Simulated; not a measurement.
Runs of the program on YN. It takes space group F-43m (No. 216, cubic). The conventional cell has a = 5.296 Å, b = 5.296 Å, c = 5.296 Å, α = 90.00°, β = 90.00°, γ = 90.00°. Around Y (site symmetry -43m) lie 4 N at 2.29 Å. N (site symmetry -43m) has 4 Y at 2.29 Å as nearest neighbours. The cell comes from a database or a generator and needn't be the stable form of this composition.

```tsv
task	level	spin	cell	k mesh	cutoff (eV)	points for each segment of the path	gap on the mesh (eV)	pressure (GPa)	relaxed volume (Å³/atom)
relaxation of cell and atoms	PBEsol+D3(BJ)	off	relaxed	9 × 9 × 9	420	-	(a)	0.0	17.48
band structure	BLYP	off	as given	9 × 9 × 9	420	14	2.32	2.2	-
relaxation of cell and atoms	revPBE	off	relaxed	9 × 9 × 9	420	-	2.16	0.0	18.67
relaxation of cell and atoms	BLYP	off	relaxed	9 × 9 × 9	420	-	2.26	0.0	(c)
band structure	r2SCAN	SOC, no magnetisation	as given	7 × 7 × 7	500	14	(b)	-1.9	-
band structure	r2SCAN	off	as given	9 × 9 × 9	500	14	2.53	-1.9	-
```

Alike in all rows: potentials or basis built-in PAW; smearing fermi-dirac 0.05 eV.

Problem. Estimate the missing entries.

Solution. (a) 2.15; (b) 2.54; (c) 18.94.

Caveats: the PAW data sets come from PBE, with cores solved anew for the run's functional, which leaves a small shift of forces and pressure; odd divisions of the mesh miss points on the zone boundary, where band edges often lie, so the gap on the mesh can be too wide (some runs); the plane-wave basis is chosen anew once the cell has moved, so the energies of steps on either side of that aren't comparable (some runs); the k mesh misses the band edges, so the gap on the mesh is wider than the one along the path (some runs).

A k mesh can miss the band edges, and rows without SOC leave out spin-orbit coupling on Y.

Runs at the PBE level aren't shown here.

Wall times with 2 atoms in the input: BLYP band structure, 2.5 s; revPBE cell relaxation, 4.4 s; BLYP cell relaxation, 4.5 s; r2SCAN band structure, 6.9 s; PBEsol+D3(BJ) cell relaxation, 7.3 s; r2SCAN band structure with spin-orbit coupling, 24 s. They ran on 2 threads of Arm Neoverse V2. Launch command: `dft run input.yaml --threads 2 --pin off --max-ram 5632MiB --backend cpu --events-out ev --progress --plain --runs-dir out`. Each time covers all that its run computed. The hosts were shared, and the program was a development build.
